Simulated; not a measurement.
# TiNi: the cost of one run

Program: an electronic-structure code. Level of theory: DFT r2SCAN, scalar-relativistic, plane waves, PAW. These are calculated values, not measurements.

**1. The system as given**

Symmetry: Pm-3m, No. 221, cubic system. Conventional cell: a = 2.989 Å, b = 2.989 Å, c = 2.989 Å, α = 90.00°, β = 90.00°, γ = 90.00°. Ti (site symmetry m-3m) is surrounded by 8 Ni at 2.59 Å. Ni (site symmetry m-3m) has 8 Ti at 2.59 Å in its first shell of neighbours.

As a file:

```xyz
2
Lattice="2.9888 0.0000 0.0000 0.0000 2.9888 0.0000 0.0000 0.0000 2.9888" Properties=species:S:1:pos:R:3 pbc="T T T"
Ti    1.4944    1.4944    1.4944
Ni    0.0000    0.0000    0.0000
```

It is the result of an earlier relaxation at this level (volume 13.35 Å³/atom; gap on the mesh: none (metal)).

The unstrained cell was computed beforehand with the same settings: E(σ→0) = -8350.3347 eV for 2 atoms, gap none (metal).

**2. Strain -1.5 %**

input.yaml

```yaml
crystal:
  lattice:
    - [2.943957426, 0.0, 0.0]
    - [0.0, 2.943957426, 0.0]
    - [0.0, 0.0, 2.943957426]
  atoms:
    - { symbol: Ti, position: [0.5, 0.5, 0.5] }
    - { symbol: Ni, position: [0.0, 0.0, 0.0] }
basis:
  ecutwfc: 500
kpoints:
  mp_grid: { grid: [18, 18, 18] }
hamiltonian:
  xc: r2scan
scf:
  occupations: { method: gaussian, width: 0.1 }
output:
  forces: true
  stress: true
  eigenvalues: true
```

Command:

```bash
$ dft run input.yaml --threads 1 --pin off --max-ram 2560MiB --backend cpu --events-out ev --progress --plain --runs-dir out
```

What time and memory should one allow on 1 thread of Intel Xeon Platinum 8488C (Sapphire Rapids), shared host?

About 11 s, with a peak of 0.53 GiB.
